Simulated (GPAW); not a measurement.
Crystal: TePd.

```
CELL_PARAMETERS angstrom
4.15210 0.00000 0.00000
-2.07605 3.59582 0.00000
0.00000 0.00000 5.67190
ATOMIC_POSITIONS crystal
Te 0.66667 0.33333 0.75000
Te 0.33333 0.66667 0.25000
Pd 0.00000 0.00000 0.50000
Pd 0.00000 0.00000 0.00000
```

Base run:

```yaml
Program: GPAW 26.7.0
Functional: PBEsol
Potentials_or_basis: PAW data sets generated in the run's folder for this functional
Cutoff: 600 eV
Basis: pw
k_mesh: 6 × 6 × 4
Occupations: fermi-dirac, width 0.05 eV
Spin: no spin polarisation
```

Its results: pressure -1.2 GPa.

Q: The run is repeated on the same cell with these changes: functional from PBEsol to LDA; potentials or basis from PAW data sets generated in the run's folder for this functional to the program's PAW data sets (release 1.2.1) made for this functional. What comes out?

A: Pressure -4.1 GPa.

Time and hardware: of two timed runs behind this (inputs of 4 atoms), the shorter took 1.8 min of wall time and the longer 3.2 min, on one thread of Arm Neoverse V2 or Intel Xeon 6975P-C (Granite Rapids). The hosts were shared, so the times are rough.
